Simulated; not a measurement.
# NbB2 (P6/mmm): a series of runs

One crystal, NbB2, is run at these levels: PBEsol; tasks: band structure.

All numbers are computed with an electronic-structure code; they aren't measurements. Logs are shortened: lines on timing, memory, paths and dates and some standing lists are left out, and cuts for length are marked.

**1. The crystal as given**

Symmetry: P6/mmm, No. 191, hexagonal system. The conventional cell has a = 3.086 Å, b = 3.086 Å, c = 3.306 Å, α = 90.00°, β = 90.00°, γ = 120.00°. Nb (site symmetry 6/mmm) is surrounded by 12 B at 2.43 Å. B (site symmetry -6m2) has 3 B at 1.78 Å as nearest neighbours.

**2. Band structure, PBEsol**

The input, input.yaml:

```yaml
crystal:
  lattice:
    - [3.086, 0.0, 0.0]
    - [-1.543, 2.6725543961, 0.0]
    - [0.0, 0.0, 3.306]
  atoms:
    - { symbol: Nb, position: [0.0, 0.0, 0.0] }
    - { symbol: B, position: [0.6666666667, 0.3333333333, 0.5] }
    - { symbol: B, position: [0.3333333333, 0.6666666667, 0.5] }
kpoints:
  mp_grid: { grid: [10, 10, 8] }
  band_path:
    path:
      - [0.0, 0.0, 0.0]
      - [0.5, 0.0, 0.0]
      - [0.3333333333, 0.3333333333, 0.0]
      - [0.0, 0.0, 0.0]
      - [0.0, 0.0, 0.5]
      - [0.5, 0.0, 0.5]
      - [0.3333333333, 0.3333333333, 0.5]
      - [0.0, 0.0, 0.5]
    npoints: 6
scf:
  occupations: { method: fermi_dirac, width: 0.05 }
hamiltonian:
  xc: pbesol
  pseudopotentials: { kind: all_electron, datasets: crystal }
output:
  forces: true
  stress: true
  eigenvalues: true
  elf: true
  volumetric_format: npy
```

Potentials or basis: all-electron PAW datasets made for the crystal.

Command:

```sh
$ dft run input.yaml --threads 2 --pin off --max-ram 8192MiB --backend cpu --events-out ev --progress --plain --runs-dir out
```

Log:

```text
Warning: RAYON_NUM_THREADS=2 ignored (pool sized by the plan → 2); use --threads N
hamiltonian.pseudopotentials.datasets: crystal makes datasets for this crystal and solves the spheres of its atoms anew in each pass: cutoff 320.0 eV, the density's 1280.0 eV; for an error of 0.50 meV an atom under PBE, 1.5 meV for the cell; an energy difference from a run of another recipe may be off by several times the error for the cell, under r2SCAN by more, where some 0.1 meV an atom stays at smaller errors; B in spheres of 0.889 Å, 3 of its electrons in bands; Nb in spheres of 1.376 Å, 13 of its electrons in bands
Engine: dft, aarch64-unknown-linux-gnu
Pseudopotentials: kind: all_electron
Pseudopotential: Nb, paw, valence charge 13, recommended cutoff 320 eV (normal), crystal/all_electron/pbesol/scalar/gaussian/Nb, Koelling and Harmon's equation, gaussian nucleus
Pseudopotential: B, paw, valence charge 3, recommended cutoff 320 eV (normal), crystal/all_electron/pbesol/scalar/gaussian/B, Koelling and Harmon's equation, gaussian nucleus
Functional definition: PBEsol
  exchange = pbesol_x
  correlation = pbesol_c
Crystal: 3 atoms, lattice volume = 27.266 Å³
Basis set: ecut = 320 eV, 363 PW (Γ), exchange–correlation on 40×40×40 points (8 copies of the dense FFT grid, shifted against one another)
Bands: 14, of which v1, the nominal top of the filled ones, is band 10 counted from 1 (9 counted from 0)
Symmetry: 24 space group operations
Space group: P6/mmm (ITA 191), of the structure as read, at distance tolerance 3.0e-5 Å
k-points: 70 of 800
Non-local potential: Nb, projectors of the file, l = 0: 2, l = 1: 2, l = 2: 2
Non-local potential: B, projectors of the file, l = 0: 1, l = 1: 1
PAW form: soft (Blöchl's): semilocal exchange-correlation on the pseudo side does not see the compensation charge
PAW one-centre angular grid: Nb, 590 points (default); XC on its mesh's 1889 points in the sphere
PAW one-centre angular grid: B, 110 points (default); XC on its mesh's 1937 points in the sphere
Initial density: superposition of atomic densities (neutral atoms: chi_scale 0, normalization atom)
Initial wavefunctions: pseudopotential atomic-orbital guess
Functional: x = pbesol(κ = 0.804, μ = 0.12345679012345678), c = pbesol(β = 0.046)
iter 1 solved again at ethr=6.12e-2 eV; its pass at ethr=1.00e-1 eV (dr2=1.16e1 eV) is discarded
SCF iter   1: F=—  HF=-105240.095307 eV  |F-HF|=—  |Δ(HF+E_count)|=         —  Δρ=1.52e-1  dr2=1.20e1  ethr=6.12e-2  ⟨swp⟩=2.0  Hψ=5206  notcnv=0
preconditioner: auto → none  [metal: Δε(μ)=0.035 eV  Ē_g=10.831 eV  σ=0.050 eV  W_gap=0.17  n_scr=8 (ndim 8)  ℏωp=23.6 eV  f_vac=0.000  D(μ)=1.00/eV (n_scr^D=8)  sad-step TF]
SCF iter   2: F=—  HF=-105237.788885 eV  |F-HF|=—  |Δ(HF+E_count)|=    2.31e0  Δρ=7.14e-2  dr2=2.59e0  ethr=6.12e-2  ⟨swp⟩=2.7  Hψ=2031  notcnv=0  defer=6
SCF iter   3: F=—  HF=-105237.244678 eV  |F-HF|=—  |Δ(HF+E_count)|=   5.44e-1  Δρ=3.34e-2  dr2=5.19e-1  ethr=1.37e-2  ⟨swp⟩=3.7  Hψ=2672  notcnv=0  defer=5
iter 4 solved again at ethr=8.52e-6 eV; its pass at ethr=2.73e-3 eV (dr2=1.62e-3 eV) is discarded
SCF iter   4: F=—  HF=-105237.169460 eV  |F-HF|=—  |Δ(HF+E_count)|=   7.52e-2  Δρ=3.42e-3  dr2=1.76e-3  ethr=8.52e-6  ⟨swp⟩=3.2  Hψ=5084  notcnv=0  defer=2
SCF iter   5: F=—  HF=-105237.172585 eV  |F-HF|=—  |Δ(HF+E_count)|=   3.13e-3  Δρ=1.69e-3  dr2=5.80e-4  ethr=8.52e-6  ⟨swp⟩=3.2  Hψ=2064  notcnv=0
SCF iter   6: F=—  HF=-105237.173093 eV  |F-HF|=—  |Δ(HF+E_count)|=   5.08e-4  Δρ=5.13e-4  dr2=1.08e-4  ethr=3.05e-6  ⟨swp⟩=3.0  Hψ=2337  notcnv=0
SCF iter   7: F=—  HF=-105237.173073 eV  |F-HF|=—  |Δ(HF+E_count)|=   2.01e-5  Δρ=4.07e-5  dr2=3.55e-7  ethr=5.69e-7  ⟨swp⟩=3.0  Hψ=1861  notcnv=0
SCF iter   8: F=—  HF=-105237.173013 eV  |F-HF|=—  |Δ(HF+E_count)|=   6.08e-5  Δρ=2.07e-5  dr2=1.72e-7  ethr=1.87e-9  ⟨swp⟩=3.5  Hψ=2404  notcnv=0
SCF iter   9: F=-105237.173013 eV  HF=-105237.173013 eV  |F-HF|=1.31e-10  |Δ(HF+E_count)|=   1.30e-8  Δρ=1.64e-6  dr2=3.96e-10  ethr=9.03e-10  ⟨swp⟩=2.9  Hψ=1782  notcnv=0
SCF 1 converged in 9 iterations: F = -105237.173014 eV  dr2 = 3.96e-10
  Residual-converged pass: ⟨swp⟩=3.4  Hψ=2235  notcnv=0  max |occ|·‖R‖ = 6.4e-6 eV (tolerance 6.5e-6 eV)  dr2=5.37e-10  dr2_onsite=6.03e-10  max |Δocc| = 2.1e-9
NSCF: frozen V_eff on 43 k-points
SCF converged after 9 iterations
Free energy (F): -105237.173014 eV
Harris-Foulkes:  -105237.173014 eV  (|F-HF|=1.31e-10)
Internal energy: -105237.163060 eV  (E = F + TS)
E sigma→0 (E₀):  -105237.168037 eV
Entropy (-TS):   -0.009954 eV (-3.318 meV/atom)
Past the cutoff: the bands carry plane waves up to 1.75 times it, of which those up to 1.5 times it add -0.000405 eV an atom, each by itself; the spheres take 0.000222 eV an atom off the energy for waves past 1.75 times it
By the cutoff:   a pressure is off by up to 0.009 GPa (1.2 times the spheres' own share and the shells' term, over an atom's volume, and 0.004 GPa: a bound that held against runs at twice the plane waves)
Past the cutoffs: a stress includes 0.0019 GPa for waves and charges beyond them, in addition to the slope of what the spheres take
In the spheres:  the bands' charges fall short by 7.4e-7 e at most (sound up to 1e-3)
Fermi energy:    20.209911 eV
--- Per-component energies (eV) ---
  E_band       = 14.929011
  E_kinetic    = 299.182228
  E_local      = -397.054855  (includes V_loc(G=0)·N_el)
  E_nonlocal   = 47.097420
  E_hartree    = 244.912208
  E_xc         = -141.223105
  E_vxc        = -184.125586  (∫ρ·V_xc dr)
  E_paw        = -105802.270039  (= ΣΔE_a)
  E_vpaw       = -2311.593911  (= ΣTr[D̂ρ^β])
  E_ewald      = -1559.406015
  E_smearing   = -0.009954  (= −TS)
  E_closure    = 2071.599099  (closes the sum)
  Σ components = -105237.173014   (vs F -105237.173014, Δ=0.00e0)
  The terms above E_closure are by the made datasets' own strengths, without shells solved beside the bands.
--- Forces (eV/Å), atoms counted from 1 ---
  atom   1  Nb     0.00000000    -0.00000000     0.00000000
  atom   2  B      0.00000000     0.00000000     0.00000000
  atom   3  B      0.00000000    -0.00000000    -0.00000000
  max |Σ_I F_I| component: 7.40e-17 eV/Å
--- Stress (GPa, compression-positive) ---
        1.190182      -0.000000      -0.000000
       -0.000000       1.190182      -0.000000
       -0.000000      -0.000000      -1.090585
  P = ⅓ Tr σ = 0.4299 GPa (4.299 kbar)
--- Band table (eV; the first three rows and the last of 70) ---
  k-point 0: bands = ["-35.3851", "-11.6157", "-11.1372", "-11.1372", "5.8964", "15.8722", "15.8962", "15.8962", "17.0765", "21.5210", "21.5210", "23.4240", "23.4240", "24.5705"]
  k-point 1: bands = ["-35.3816", "-11.6733", "-11.1326", "-11.1326", "6.1514", "14.9988", "16.0729", "16.0729", "17.8367", "20.6795", "20.6795", "22.8812", "22.8812", "24.6805"]
  k-point 2: bands = ["-35.3730", "-11.8097", "-11.1217", "-11.1217", "6.8456", "13.6002", "16.5965", "16.5965", "19.0376", "19.5128", "19.5128", "21.6026", "21.6026", "24.6249"]
  k-point 69: bands = ["-35.2564", "-11.7876", "-11.6970", "-11.5524", "9.5885", "10.5443", "14.0490", "15.7802", "15.9154", "22.4696", "24.6054", "24.7025", "25.2498", "26.1104"]
  guard bands above this table: 0 of the run's 14 bands, where the rule asks 2: the bands that hold charge and the lowest empty level above them stay in the table. A level can be missing at the table's top as with no guard band: raise scf.n_extra_bands
```

It took 4.4 s on 2 threads of Arm Neoverse V2, shared host; peak memory 0.39 GiB.

What came out:

- Free energy: -105237.1730 eV
- Pressure: 0.4 GPa
- Band gap along the path: none (metal or under the smearing width)

Levels at the corners of the path, in eV from the Fermi level:
| point | band 7 | band 8 | band 9 | band 10 | band 11 | band 12 |
| --- | --- | --- | --- | --- | --- | --- |
| Γ | -4.31 | -4.31 | -3.13 | 1.31 | 1.31 | 3.21 |
| M | -5.25 | -4.50 | -4.22 | 0.36 | 1.78 | 2.67 |
| K | -8.55 | -3.80 | -3.80 | 0.07 | 0.07 | 1.14 |
| Γ | -4.31 | -4.31 | -3.13 | 1.31 | 1.31 | 3.21 |
| A | -1.93 | -1.93 | -1.75 | -1.75 | -1.16 | -1.16 |
| L | -6.27 | -5.85 | -3.36 | 2.20 | 3.05 | 3.64 |
| H | -6.17 | -4.31 | -4.31 | 2.29 | 4.75 | 4.75 |
| A | -1.93 | -1.93 | -1.75 | -1.75 | -1.16 | -1.16 |

**3. Band structure, PBEsol**

input.yaml, as its differences from that of step 2:

```diff
@@ -26,3 +26,6 @@
   xc: pbesol
-  pseudopotentials: { kind: all_electron, datasets: crystal }
+  pseudopotentials:
+    kind: all_electron
+    lapw: { basis_error: 0.002 }
+    dirac_shells: { Nb: ["3p", "3d"] }
 output:
@@ -31,3 +34 @@
   eigenvalues: true
-  elf: true
-  volumetric_format: npy
```

Potentials or basis: all-electron LAPW, inner shells corrected to Dirac's equation.

Command:

```sh
$ dft run input.yaml --threads 2 --pin off --max-ram 8192MiB --backend cpu --events-out ev --progress --plain --runs-dir out
```

Run time: 5.8 s. Hardware: 2 threads of Arm Neoverse V2, shared host; peak memory 0.31 GiB.

It converged, with:

```yaml
Free_energy: -105250.5031 eV
Pressure: 0.4 GPa
Band_gap_along_the_path: none (metal or under the smearing width)
```

Stress tensor (GPa, compression positive):
```
 1.20  0.00  0.00
 0.00  1.20  0.00
 0.00  0.00 -1.08
```

Levels at the corners of the path, in eV from the Fermi level:
```
point  band 17  band 18  band 19  band 20  band 21  band 22  band 23  band 24
    Γ    -4.34    -4.31    -4.31    -3.13     1.31     1.31     3.21     3.21
    M    -9.76    -5.25    -4.50    -4.22     0.36     1.78     2.67     3.28
    K    -9.10    -8.55    -3.80    -3.80     0.07     0.07     1.14     7.46
    Γ    -4.34    -4.31    -4.31    -3.13     1.31     1.31     3.21     3.21
    A    -8.63    -1.93    -1.93    -1.75    -1.75    -1.16    -1.16     0.66
    L    -8.16    -6.27    -5.85    -3.36     2.20     3.05     3.64     5.17
    H   -10.18    -6.17    -4.31    -4.31     2.29     4.75     4.75     5.20
    A    -8.63    -1.93    -1.93    -1.75    -1.75    -1.16    -1.16     0.66
```
